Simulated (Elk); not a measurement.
# LiF (Griceite) under changes of volume

One of the cells (8.169 Å³/atom); the others are scaled copies at fixed shape and fractional positions:

```xyz
2
Lattice="0.0000 2.0140 2.0140 2.0140 0.0000 2.0140 2.0140 2.0140 0.0000" Properties=species:S:1:pos:R:3 pbc="T T T"
F     2.0140    2.0140    2.0140
Li    0.0000    0.0000    0.0000
```

```yaml
Program: Elk 11.2.3 (patched build)
Functional: PBE
Potentials_or_basis: APW+lo converged
rgkmax: 10
k_mesh: 11 × 11 × 11
Occupations: fermi-dirac, width 0.05 eV
Spin: no spin polarisation
```

```csv
volume (Å³/atom),energy over the lowest point (meV/atom),gap on the mesh (eV)
7.679,15.16,9.64
7.842,8.73,9.44
8.006,?,?
8.169,1.32,9.07
8.333,0.00,8.90
8.496,0.07,8.73
8.659,1.39,8.57
```

**Question.** What does the run at 8.006 Å³/atom give?

**Answer.** Energy over the lowest point 4.17 meV/atom; gap on the mesh 9.25 eV.

Worked out: A Birch-Murnaghan fit of order 3 (a polynomial in V^(-2/3)) to the other rows has its minimum at 8.40 Å³/atom with B0 = V·E''(V) = 67 GPa and B' = 4.3. It gives 4.16 meV/atom at 8.006 Å³/atom, against the run's 4.17. A straight line through the other rows of the gap, of slope -8.9 eV per unit of ln V (its deformation potential), gives 9.26 eV, against the run's 9.25.

Energies are extrapolated to zero smearing.

Caveats: an odd mesh through Γ misses points on the zone boundary, where band edges often lie.

Run times: 7 timed runs behind this (PBE equation of state; inputs of 2 atoms) took 22 to 25 s of wall time each (median 24 s), on 4 threads of Arm Neoverse V1. Launch command: `OMP_NUM_THREADS=4 elk`. The hosts were shared with other jobs.
